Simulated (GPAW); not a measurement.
The system is MgAu.

```
Au Mg
1.0
     3.25900    0.00000    0.00000
     0.00000    3.25900    0.00000
     0.00000    0.00000    3.25900
Au Mg
1 1
Direct
  0.00000 0.00000 0.00000
  0.50000 0.50000 0.50000
```

```yaml
Program: GPAW 26.7.0
Task: single point
Functional: PBE
Potentials_or_basis: GPAW PAW data sets (gpaw-data 1.2.1)
Cutoff: 800 eV
Basis: pw
k_mesh: 8 × 8 × 8
Occupations: fermi-dirac, width 0.05 eV
Spin: no spin polarisation
```

On this cell: pressure 4.2 GPa; largest force zero by symmetry; band gap on the k mesh none (metal or under the smearing width).

The same run follows on a disturbed copy (atoms moved at random, drawn with an rms of 0.05 Å):

```
Au Mg
1.0
     3.25900    0.00000    0.00000
     0.00000    3.25900    0.00000
     0.00000    0.00000    3.25900
Au Mg
1 1
Direct
  0.02195 0.02214 0.99012
  0.49242 0.51560 0.50015
```

Question: What does the disturbed cell give?

Answer: The energy (extrapolated to zero smearing) moves by +9.5 meV/atom; pressure 4.5 GPa; largest force 0.367 eV/Å; band gap on the k mesh none (metal or under the smearing width).

Forces on the atoms (eV/Å):
```
Au  -0.339 -0.077  0.118
Mg   0.339  0.077 -0.118
```

Stress tensor (GPa, compression positive):
```
 4.34  0.14 -0.21
 0.14  4.60 -0.05
-0.21 -0.05  4.58
```

Caveats: with these Cu and Au data sets, volumes or pressures lay over 1.5 % or 2 GPa off other programs in two to four cells of ten.

Timing: of two timed runs behind this (PBE single point; inputs of 2 atoms), the shorter needed 17 s of wall time and the longer 1.7 min, on one thread of Intel Xeon Platinum 8375C (Ice Lake). The hosts were shared with other jobs.
